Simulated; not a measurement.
## ZnCu2: enthalpy under pressure, worked through

Level of theory: DFT PBE, scalar-relativistic, plane waves, PAW. Run with 420 eV cutoff, 18×18×8 k-mesh, Gaussian smearing of 0.10 eV, no spin polarisation.

The relaxed crystal:

```
CELL_PARAMETERS angstrom
2.63297 0.00000 0.00000
-1.31648 2.28022 0.00000
0.00000 0.00000 6.34935
ATOMIC_POSITIONS crystal
Zn 0.00000 0.00000 0.00000
Cu 0.33333 0.66667 0.66235
Cu 0.66667 0.33333 0.33765
```

Cell and atoms were relaxed at each target pressure within the start's symmetry (P-3m1), at zero temperature; other phases can be more stable under pressure. H = E + PV with P the target; E is the free energy at the smearing used, whose derivative the pressure is, per atom and counted from zero pressure. The mesh named is that at zero pressure; some other pressures ran on another.

| P (GPa) | V (Å³/atom) | E − E0 (meV) | H − H0 (meV) |
| --- | --- | --- | --- |
| 0 | 12.707 | 0.0 | 0.0 |
| 3 | 12.411 | 2.7 | 235.1 |
| 8 | 11.995 | 16.7 | 615.7 |
| 15 | 11.524 | 50.2 | 1129.0 |
| 30 | 10.774 | 152.9 | 2170.3 |
| 60 | 9.792 | 421.3 | 4088.4 |

Task: Thermodynamics gives dH/dP = V along a relaxed path. Integrate V over P by the trapezoid rule and compare with the computed enthalpies.

Result: With 1 eV/Å³ = 160.22 GPa, each step adds the mean volume times ΔP / 160.22:
```csv
P (GPa),∫V dP (meV),H − H0 (meV),difference (meV)
3,235.2,235.1,0.1
8,616.0,615.7,0.3
15,1129.8,1129.0,0.7
30,2173.6,2170.3,3.3
60,4099.0,4088.4,10.7
```

V(P) curves upward, so the trapezoid rule runs high; integrating a smooth curve through the same points puts that excess at about 10.0 meV at 60 GPa, against the 10.7 meV found.

Task: At 60 GPa, how much of the enthalpy change is stored energy and how much is the PV term?

Result: E rises by 421 meV/atom and PV is 60 × 9.792 / 160.22 = 3667 meV/atom, so PV makes 90 % of ΔH. So between rival structures at high pressure a small difference in volume can outweigh the difference in energy: 1 % of this volume is worth 36.7 meV/atom at this pressure.

Task: What bulk modulus do the lowest pressures give?

Result: From the pressures that the runs reached, -2.99 GPa (13.051 Å³) and 2.99 GPa (12.411 Å³), B = −ΔP/Δln V = 5.98 / 0.0503 = 119 GPa, a mean over that range.

Run times: 7 of the runs behind this (inputs of 3 atoms) took 69 s to 1.9 min of wall time each (median 75 s), on one thread (processor not recorded). Among them: PBE cell relaxation, 1.9 min. The program was a development build.
